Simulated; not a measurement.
# Response of HfOs to small distortions

```yaml
crystal:
  lattice:
    - [3.23900, 0.00000, 0.00000]
    - [0.00000, 3.23900, 0.00000]
    - [0.00000, 0.00000, 3.23900]
  atoms:
    - { symbol: Hf, position: [0.00000, 0.00000, 0.00000] }
    - { symbol: Os, position: [0.50000, 0.50000, 0.50000] }
```

Atoms are numbered in the order listed.

The conventional cell has a = 3.239 Å, b = 3.239 Å, c = 3.239 Å, α = 90.00°, β = 90.00°, γ = 90.00°. Hf (atom 1) is surrounded by 8 Os at 2.81 Å. Around Os (atom 2) lie 8 Hf at 2.81 Å.

The cell is COD entry 1523505, as deposited and not checked against the literature; nothing was relaxed.

No spin–orbit coupling, which matters for the heavy atoms here.

The calculation used DFT, PBE, all-electron LAPW, scalar-relativistic.

The runs use a Γ-centred 10×10×10 k mesh, Fermi–Dirac smearing of 0.05 eV, basis error target 1 meV/atom, no spin polarisation.

The unchanged cell is at 4.31 GPa, so energy changes include a term −P ΔV where the volume moves.

In a metal, stresses and small energies carry noise from the k mesh.

x, y and z are the Cartesian axes of the cell as listed; fractional coordinates follow a strain, and an engineering shear is twice the off-diagonal strain component.

Problem. With this change (equal xy, yz and zx engineering shear strains of -1 %), what becomes of the energy and stress?

Solution. Energy change +2 meV/atom; stress change (xx, yy, zz, yz, xz, xy) 0.07, 0.07, 0.07, 1.22, 1.22, 1.22 GPa, compression positive.

Problem. With this change (x and y strained by +1.5 %, z held), what becomes of the energy and stress?

Solution. Energy change under 1 meV/atom; stress change (xx, yy, zz, yz, xz, xy) -7.97, -7.97, -3.86, 0.00, 0.00, 0.00 GPa, compression positive.

With atom 1 (Hf) moved by (0.0000, 0.0000, 0.0800) Å: energy change +14 meV/atom; stress change (xx, yy, zz, yz, xz, xy) 0.64, 0.64, 0.42, 0.00, 0.00, 0.00 GPa, compression positive; change of the force on Hf1 (0.000, 0.000, -0.691) eV/Å.

Problem. What force constant does this one finite step give for Hf1 along its displacement (all its periodic images move with it)?

Solution. k = −ΔF·u/|u|² = 8.63 eV/Å², so the force pulls the atom back.

Run times: 4 timed runs behind this (inputs of 2 atoms) took 29 to 59 s of wall time each, on one thread of Intel Xeon 6975P-C (Granite Rapids), where recorded. Launch command of the longest: `dft run input.yaml --threads 1 --pin off --max-ram 2048MiB --backend cpu --events-out ev --progress --plain --runs-dir out`. Some hosts were shared, and the program was a development build.
